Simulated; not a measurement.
# LaSb2Au: properties at the relaxed cell

The task here is to estimate one member of a computed series from the others.

Program: an electronic-structure code. Level of theory: DFT PBE, scalar-relativistic, plane waves, PAW. These are calculated values, not measurements.

## The starting structure

Symmetry: P4/nmm, No. 129, tetragonal system. The conventional cell has a = 4.486 Å, b = 4.486 Å, c = 10.576 Å, α = 90.00°, β = 90.00°, γ = 90.00°. Around La (site symmetry 4mm) lie 8 Sb at 3.28 to 3.45 Å and 4 Au at 3.49 Å. Sb (site symmetry 4mm) has 4 Au at 2.89 Å and 4 La at 3.28 Å as nearest neighbours. Sb (site symmetry -4m2) is surrounded by 4 Sb at 3.17 Å and 4 La at 3.45 Å. Au (site symmetry -4m2) has 4 Sb at 2.89 Å and 4 Au at 3.17 Å as nearest neighbours.

Structure file:

```cif
data_structure
_symmetry_space_group_name_H-M 'P4/nmm:1'
_symmetry_Int_Tables_number 129
_cell_length_a 4.4857
_cell_length_b 4.4857
_cell_length_c 10.5757
_cell_angle_alpha 90.000
_cell_angle_beta 90.000
_cell_angle_gamma 90.000
_cell_volume 212.80
loop_
_atom_site_label
_atom_site_type_symbol
_atom_site_symmetry_multiplicity
_atom_site_Wyckoff_symbol
_atom_site_fract_x
_atom_site_fract_y
_atom_site_fract_z
_atom_site_occupancy
La1 La 2 c 0.50000 0.00000 0.74767 1
Sb1 Sb 2 c 0.50000 0.00000 0.17180 1
Sb2 Sb 2 b 0.00000 0.00000 0.50000 1
Au1 Au 2 a 0.00000 0.00000 0.00000 1
```

This cell was relaxed beforehand with the same method: volume 26.60 Å³/atom, gap on the mesh none (metal).

Set-up of the first run:

input.yaml reads:

```yaml
crystal:
  lattice:
    - [4.4857301968, 0.0, 0.0]
    - [0.0, 4.4857301968, 0.0]
    - [0.0, 0.0, 10.5756840918]
  atoms:
    - { symbol: La, position: [0.5, 0.0, 0.7476664034] }
    - { symbol: La, position: [0.0, 0.5, 0.2523335966] }
    - { symbol: Sb, position: [0.5, 0.0, 0.171803891] }
    - { symbol: Sb, position: [0.0, 0.5, 0.828196109] }
    - { symbol: Sb, position: [0.0, 0.0, 0.5] }
    - { symbol: Sb, position: [0.5, 0.5, 0.5] }
    - { symbol: Au, position: [0.0, 0.0, 0.0] }
    - { symbol: Au, position: [0.5, 0.5, 0.0] }
basis:
  ecutwfc: 420
kpoints:
  mp_grid: { grid: [8, 8, 4] }
hamiltonian:
  xc: pbesol
scf:
  occupations: { method: gaussian, width: 0.1 }
output:
  forces: true
  stress: true
  eigenvalues: true
relax:
  adjacent_minimum: "off"
  f_tol: 0.005
  max_steps: 50
  cell: { stress_tol: 0.05 }
```

Started as:

```bash
$ dft run input.yaml --threads 4 --pin off --max-ram 10240MiB --backend cpu --events-out ev --progress --plain --runs-dir out
```

Among the steps run: Relaxing with PBEsol; The cell under PBE+D3(BJ); The cell under LDA; The cell under r2SCAN.

One of the session's tables, all rows but one given; the rest of the session is left out.

It belongs to the step «One structure, several functionals». 

| functional | a (Å) | b (Å) | c (Å) | volume (Å³/atom) |
| --- | --- | --- | --- | --- |
| PBE | 4.486 | 4.486 | 10.576 | 26.60 |
| PBEsol | ? | ? | ? | ? |
| PBE+D3(BJ) | 4.427 | 4.427 | 10.356 | 25.37 |
| LDA | 4.386 | 4.386 | 10.283 | 24.73 |
| r2SCAN | 4.448 | 4.448 | 10.720 | 26.51 |

Estimate the missing values for PBEsol.

As computed: a (Å): 4.419; b (Å): 4.419; c (Å): 10.368; volume (Å³/atom): 25.31. In the column «a (Å)» it lies between LDA (4.386) and PBE+D3(BJ) (4.427).

Wall time of the runs with 8 atoms in the input, where recorded: PBEsol cell relaxation, 66 s; PBE+D3(BJ) cell relaxation, 75 s; LDA cell relaxation, 81 s; PBE cell relaxation, 82 s; r2SCAN cell relaxation, 1.7 min. They ran on 4 threads of Arm Neoverse V2. The times give a sense of scale, and aren't a controlled comparison. The hosts were shared, and the program was a development build.
